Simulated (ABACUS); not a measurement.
## WN2 under changes of volume

One of the cells (13.180 Å³/atom); the others are scaled copies at fixed shape and fractional positions:

```
CELL_PARAMETERS angstrom
1.44500 0.83427 5.46667
-1.44500 0.83427 5.46667
0.00000 -1.66854 5.46667
ATOMIC_POSITIONS crystal
W 0.00000 0.00000 0.00000
N 0.82300 0.82300 0.82300
N 0.17700 0.17700 0.17700
```

```yaml
Program: ABACUS 3.10.1
Functional: PBE
Potentials_or_basis: PseudoDojo NC SR 0.4.1 PBE standard
Cutoff: 1361 eV
Density_cutoff: 5442 eV
Basis: DZP LCAO (the cutoffs set its grid)
k_mesh: 11 × 11 × 11
Occupations: fermi-dirac, width 0.05 eV
Spin: no spin polarisation
```

```tsv
volume (Å³/atom)	energy over the lowest point (meV/atom)	pressure (GPa)	largest force (eV/Å)
12.390	0.00	-9.5	0.676
12.653	?	?	?
12.917	40.42	-14.9	0.486
13.180	66.84	-17.2	0.405
13.444	96.83	-19.2	0.329
13.708	129.99	-21.0	0.256
13.971	166.00	-22.6	0.186
```

Question: What does the run at 12.653 Å³/atom give?

Answer: Energy over the lowest point 17.99 meV/atom; pressure -12.3 GPa; largest force 0.577 eV/Å.

Worked out: A Birch-Murnaghan fit of order 3 (a polynomial in V^(-2/3)) to the other rows has no minimum within the range. It gives 17.98 meV/atom at 12.653 Å³/atom, against the run's 17.99, and -dE/dV = -12.3 GPa, against -12.3.

Energies are extrapolated to zero smearing.

Caveats: the atomic orbitals were generated for these runs and aren't a published set; the basis of atomic orbitals isn't converged, which shifts pressures, moduli and gaps.

Timing: 7 timed runs behind this (PBE equation of state; inputs of 3 atoms) needed 20 to 23 s of wall time each (median 22 s), on 4 MPI ranks of AMD EPYC 7B13 (Zen 3). Launch command: `OMP_NUM_THREADS=1 mpirun -np 4 abacus > log`. The hosts were shared, so the times are rough.
